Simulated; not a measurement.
Crystal: NiPt.

```
Pt Ni
1.0
     2.70994    0.00000    0.00000
     0.00000    2.70994    0.00000
     0.00000    0.00000    3.57832
Pt Ni
1 1
Direct
  0.00000 0.00000 0.00000
  0.50000 0.50000 0.50000
```

The cell comes from a database or a generator and needn't be the stable form of this composition.

A run of the program on this cell left the log below. Logs are shortened: lines on timing, memory, paths and dates and some standing lists are left out, and cuts for length are marked.

```text
Warning: RAYON_NUM_THREADS=2 ignored (pool sized by the plan → 2); use --threads N
Engine: dft, aarch64-unknown-linux-gnu
Pseudopotentials: kind: paw
Pseudopotential: Pt, paw, valence charge 18, recommended cutoff 420 eV (normal), Pt.paw
Pseudopotential: Ni, paw, valence charge 18, recommended cutoff 420 eV (normal), Ni.paw
Functional definition: PBE
  parameter kappa = 0.804
  parameter beta = 0.06672455060314922
  exchange = pbe_x(kappa = kappa, mu = beta*pi^2/3)
  correlation = pbe_c(beta = beta)
Crystal: 2 atoms, lattice volume = 26.278 Å³
Basis set: ecut = 420 eV, 519 PW (Γ), exchange–correlation on 40×40×48 points (8 copies of the dense FFT grid, shifted against one another)
Bands: 23, of which v1, the nominal top of the filled ones, is band 18 counted from 1 (17 counted from 0)
Symmetry: 16 space group operations
Space group: P4/mmm (ITA 123), of the structure as read, at distance tolerance 3.0e-5 Å
Magnetic group: BNS 123.339 (UNI 999), of the structure as read, at distance tolerance 3.0e-5 Å
k-points: 105 of 800
Non-local potential: Pt, projectors of the file, l = 0: 3, l = 1: 2, l = 2: 2, l = 3: 1
Non-local potential: Ni, projectors of the file, l = 0: 3, l = 1: 2, l = 2: 3, l = 3: 1
PAW form: soft (Blöchl's): semilocal exchange-correlation on the pseudo side does not see the compensation charge
PAW one-centre angular grid: Pt, 590 points (default); XC on 64 Gauss nodes
PAW one-centre angular grid: Ni, 590 points (default); XC on 64 Gauss nodes
Initial density: superposition of atomic densities (chi_scale 0.1, normalization cell)
Starting moments: Σ|m| = 0.81 μB on 1 of 2 sites
Initial wavefunctions: pseudopotential atomic-orbital guess
Functional: x = pbe(κ = 0.804, μ = 0.2195149727645171), c = pbe(β = 0.06672455060314922)
SCF iter   1: F=—  HF=-18362.030105 eV  |F-HF|=—  |Δ(HF+E_count)|=         —  Δρ=8.42e-2 (↑5.20e-2 ↓8.42e-2)  dr2=5.30e0  dr2_m=2.92e-1  M=0.506 μB ∫|m|=0.520 μB  β_m=0.30  ethr=3.10e-3  ⟨swp⟩=5.5  Hψ=18499  notcnv=0
[... 17 lines left out ...]
SCF 1 converged in 15 iterations: F = -18362.920872 eV  dr2 = 4.29e-10
  greatest PAW one-centre occupation: 1.001 electrons in one spin orbital (limit 2), on the Ni atom at site 1 (counted from 0), in its partial waves of l = 1
the search or the solves at the SCF's close seem to have found levels that the self-consistency loop had missed (the run counts 1). By its estimate they hold under 1e-12 electrons; where the run keeps them, the occupations were computed again with them
SCF converged after 15 iterations
Magnetization: 1.1068 μB (18.5534 up, 17.4466 down)
Absolute magnetization: 1.1953 μB (∫|ρ↑−ρ↓|, with the PAW one-centre terms)
Spin contamination: 0.0112 ħ² per cell (⟨S²⟩ above its minimum at these occupations)
Per-site moments (μB) at R_I (Å): [(0.3693406242247539, 1.081425245951643), (0.7718419374263751, 1.081425245951643)]
Free energy (F): -18362.920872 eV
Harris-Foulkes:  -18362.920872 eV  (|F-HF|=4.04e-10)
Internal energy: -18362.897175 eV  (E = F + TS)
E sigma→0 (E₀):  -18362.909024 eV
Entropy (-TS):   -0.023697 eV (-11.849 meV/atom)
Fermi energy:    20.874378 eV
--- Per-component energies (eV) ---
  E_band       = -407.420737
  E_kinetic    = 919.930979
  E_local      = -5020.072899  (includes V_loc(G=0)·N_el)
  E_nonlocal   = 837.447813
  E_hartree    = 2042.337326
  E_xc         = -346.775795
  E_vxc        = -412.455974  (∫ρ·V_xc dr)
  E_paw        = -11085.442526  (= ΣΔE_a)
  E_vpaw       = -816.945504  (= ΣTr[D̂ρ^β])
  E_aug_tail   = 0.000735  (compensation charges beyond the density's cutoff)
  E_ewald      = -5710.322807
  E_smearing   = -0.023697  (= −TS)
  E_closure    = 0.000000  (closes the sum)
  Σ components = -18362.920872   (vs F -18362.920872, Δ=0.00e0)
--- Forces (eV/Å), atoms counted from 1 ---
  atom   1  Pt    -0.00000000     0.00000000     0.00000000
  atom   2  Ni     0.00000000     0.00000000     0.00000000
  max |Σ_I F_I| component: 1.30e-29 eV/Å
--- Stress (GPa, compression-positive) ---
        4.845546       0.000000       0.000000
        0.000000       4.845546       0.000000
        0.000000       0.000000       4.826870
  P = ⅓ Tr σ = 4.8393 GPa (48.393 kbar)
--- Band table (eV; the first three rows and the last of 210) ---
  k-point 0 ↑: bands = ["-82.7017", "-77.7069", "-43.1484", "-43.0408", "-43.0408", "-31.9009", "-31.8240", "-31.8240", "11.1640", "14.7540", "14.8094", "17.7370", "17.7370", "18.6106", "19.1661", "19.7427", "20.6369", "20.7412", "20.7412", "23.8841", "31.6783", "32.5546", "32.5546"]
  k-point 1 ↑: bands = ["-82.7017", "-77.7069", "-43.1484", "-43.0407", "-43.0407", "-31.9031", "-31.8241", "-31.8241", "11.3734", "14.8084", "14.8926", "17.8084", "17.8084", "18.5258", "19.2104", "19.6631", "20.5511", "20.5511", "20.5854", "22.8993", "32.9113", "32.9924", "32.9924"]
  k-point 2 ↑: bands = ["-82.7017", "-77.7069", "-43.1484", "-43.0406", "-43.0406", "-31.9083", "-31.8241", "-31.8241", "11.9587", "14.9502", "15.0987", "18.0224", "18.0224", "18.3113", "19.3338", "19.4472", "20.0695", "20.0695", "20.4449", "21.0156", "34.1993", "34.1993", "35.3842"]
  k-point 104 ↓: bands = ["-81.7429", "-77.4553", "-42.1840", "-42.1686", "-42.1686", "-31.8458", "-31.8458", "-31.5773", "14.9191", "16.1363", "16.1363", "18.1717", "18.7237", "18.7237", "19.7117", "19.9793", "20.8625", "21.9297", "28.2155", "28.2745", "28.2745", "29.6320", "30.0655"]
```

Task: What input gives this log?

Result: Single point with PBE, collinear spin, random start. The files as run (others can give the same):

input.yaml
```yaml
crystal:
  lattice:
    - [2.7099397941, 0.0, 0.0]
    - [0.0, 2.7099397941, 0.0]
    - [0.0, 0.0, 3.57832]
  atoms:
    - { symbol: Pt, position: [0.0, 0.0, 0.0] }
    - { symbol: Ni, position: [0.5, 0.5, 0.5], spin: 0.81 }
hamiltonian:
  xc: pbe
  pseudopotentials: { kind: paw }
magnetization:
  spin_polarized: true
kpoints:
  mp_grid: { grid: [10, 10, 8] }
scf:
  occupations: { method: fermi_dirac, width: 0.05 }
output:
  forces: true
  stress: true
  eigenvalues: true
```

Potentials or basis: built-in PAW.
The run is started by
```sh
$ dft run input.yaml --threads 2 --pin off --max-ram 5632MiB --backend cpu --events-out ev --progress --plain --runs-dir out
```

A run of the PBE single point behind this (2 atoms in its input) needed 9.2 s of wall time on 2 threads of Arm Neoverse V1, with a peak memory of 0.4 GiB. The host was shared, so the time is rough. The program was a development build.
